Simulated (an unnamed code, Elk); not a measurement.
## Convergence of CdTe

```
CELL_PARAMETERS angstrom
0.00000 3.20500 3.20500
3.20500 0.00000 3.20500
3.20500 3.20500 0.00000
ATOMIC_POSITIONS crystal
Cd 0.00000 0.00000 0.00000
Te 0.75000 0.75000 0.75000
```

Atom numbers follow the list: Cd1, Te2.

The cell is COD entry 1010539, as deposited and not checked against the literature; nothing was relaxed. It differs from other determinations.

Spin–orbit coupling is left out, though it moves levels of the heavy atoms by tenths of an eV or more.

Sphere radii of the base run: Cd 2.42, Te 2.42 bohr.

The calculation used DFT, PBE, all-electron APW+lo, Dirac cores, scalar-relativistic bands (Elk 11.2.3 with local patches).

Numerical set-up: a Γ-centred 8×8×8 k mesh, Fermi–Dirac smearing of 0.0816 eV, R·Kmax = 8 on the mean sphere radius, lmax = 10, no spin polarisation; the unnamed code's LAPW agrees with Elk's plain run of this crystal within 0.15 eV in the gap (where the two part, Elk's levels and gaps are left out). One setting is then changed at a time.

| k mesh | free energy less the base's (meV/atom) | gap on the mesh (eV) | Cd1 1s below the valence-band top (eV) | charge in the sphere of Cd1 (e) | loops | basis size at Γ |
| --- | --- | --- | --- | --- | --- | --- |
| 8×8×8 (base) | 0.0 | 0.860 | 26506.41 | 46.286 | 17 | 315 |
| 2×2×2 | 667 | 0.745 | 26506.74 | 46.255 | 18 | 315 |
| 4×4×4 | 33.0 | 0.848 | 26506.44 | 46.283 | 17 | 315 |
| 6×6×6 | 1.2 | 0.859 | 26506.41 | 46.286 | 17 | 315 |
| 11×11×11 | -0.8 | 0.860 | 26506.41 | 46.286 | 17 | 315 |

Wall-clock times with 2 atoms in the input: unnamed code, 28 s, on one thread (where recorded). Some hosts were shared, so the times are rough. The unnamed code was a development build.
